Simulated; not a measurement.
Input and command of a calculation (plane waves; scalar-relativistic PAW potentials unless the input names others):

```yaml
crystal:
  lattice:
    - [5.6057266001, -5.6057266001, 0.0]
    - [5.6057266001, 0.0, 5.6057266001]
    - [0.0, -5.6057266001, 5.6057266001]
  atoms:
    - { symbol: Be, position: [0.4924964077, 0.0075035923, 0.5075035923] }
    - { symbol: Be, position: [0.5368645897, 0.0012255957, 0.0015282495] }
    - { symbol: Be, position: [0.5368645897, 0.5015282495, 0.5012255957] }
    - { symbol: Be, position: [0.4639678602, 0.5360321398, 0.0360321398] }
    - { symbol: Be, position: [1.0639690666, -0.0639690666, 0.4360309334] }
    - { symbol: Be, position: [0.9603815651, 0.0012255957, 0.0015282495] }
    - { symbol: Be, position: [0.9603815651, 0.5015282495, 0.5012255957] }
    - { symbol: Be, position: [1.0158885789, 0.4841114211, -0.0158885789] }
    - { symbol: Te, position: [0.1609796376, 0.1119328844, 0.0661078404] }
    - { symbol: Te, position: [0.1609796376, 0.5661078404, 0.6119328844] }
    - { symbol: Te, position: [0.098736517, 0.6281733723, 0.1281733723] }
    - { symbol: Te, position: [0.850710248, 0.149289752, 0.649289752] }
    - { symbol: Te, position: [0.5889314992, 0.1630585246, 0.159078477] }
    - { symbol: Te, position: [0.5889314992, 0.659078477, 0.6630585246] }
    - { symbol: Te, position: [0.6449167385, 0.6281733723, 0.1281733723] }
total_charge: 2
basis:
  ecutwfc: 420
kpoints:
  mp_grids: { grid: [4, 4, 4] }
hamiltonian:
  xc: pbesol
scf:
  occupations: { method: gaussian, width: 0.05 }
  max_iter: 100
output:
  forces: true
  eigenvalues: true
  stress: true
```

```bash
dft run input.yaml --threads 4 --pin off --max-ram 9216MiB --backend cpu --events-out ev --progress --plain --runs-dir out
```

**Question.** What is wrong with this input?

**Answer.** The program refuses it, because of a misspelt key (the key kpoints.mp_grid typed as mp_grids). With the key spelt rightly it is accepted.

Abridged log:
```
Error: YAML parse error: error: line 26 column 3: unknown field `mp_grids`, expected one of mp_grid, list, band_path, initial_grid, further_shifts
  --> <input>:26:3
   |
24 |   ecutwfc: 420
25 | kpoints:
26 |   mp_grids: { grid: [4, 4, 4] }
   |   ^ unknown field `mp_grids`, expected one of mp_grid, list, band_path, initial_grid, further_shifts
27 | hamiltonian:
28 |   xc: pbesol
   |
```